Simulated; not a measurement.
**FeO (Wuestite): the effect of fixed moment**

FeO (Wuestite):

```
CELL_PARAMETERS angstrom
0.00000 2.15540 2.15540
2.15540 0.00000 2.15540
2.15540 2.15540 0.00000
ATOMIC_POSITIONS crystal
Fe 0.00000 0.00000 0.00000
O 0.50000 0.50000 0.50000
```

Alike in all runs:

```yaml
Program: an electronic-structure code
Task: single point
Functional: PBE
Potentials_or_basis: built-in PAW
Cutoff: "420 eV (not typed: the program's choice for these potentials)"
k_mesh: 9 × 9 × 9
Occupations: fermi-dirac, width 0.05 eV
```

Task: One run gave: energy over the lowest run 392.1 meV/atom; pressure 11.3 GPa. Which fixed moment did it use?
A. 6
B. 3
C. 4.5
D. 2.2
E. 0.8

Result: C.

| fixed moment | spin | starting moments | energy over the lowest run (meV/atom) | pressure (GPa) |
| --- | --- | --- | --- | --- |
| 0 | collinear spin, program default start | - | 695.0 | -25.8 |
| 0.8 | collinear spin, ferromagnetic start | [0.8, 0.0] μB | 624.9 | -22.9 |
| 1.5 | collinear spin, ferromagnetic start | [1.5, 0.0] μB | 515.9 | -21.7 |
| 2.2 | collinear spin, ferromagnetic start | [2.2, 0.0] μB | 349.7 | -17.5 |
| 3 | collinear spin, ferromagnetic start | [3.0, 0.0] μB | 151.9 | -11.0 |
| 3.8 | collinear spin, ferromagnetic start | [3.8, 0.0] μB | 0.0 | -2.7 |
| 4.5 | collinear spin, ferromagnetic start | [4.5, 0.0] μB | 392.1 | 11.3 |
| 6 | collinear spin, ferromagnetic start | [6.0, 0.0] μB | 2863.6 | 55.3 |

Caveats: the total moment is fixed, so each spin has its own Fermi level; the thresholds are loose for stress; a cell with one magnetic atom can't hold antiferromagnetic order, which such compounds often take (some runs); the pressure on the cell as given is tens of GPa (some runs).

Time and hardware: 8 timed runs behind this (PBE single point; inputs of 2 atoms) took 0.63 to 1.4 s of wall time each (median 1.2 s), on 2 threads of Arm Neoverse V2. Launch command: `dft run input.yaml --threads 2 --pin off --max-ram 5632MiB --backend cpu --events-out ev --progress --plain --runs-dir out`. The hosts were shared, so the times are rough. The program was a development build.
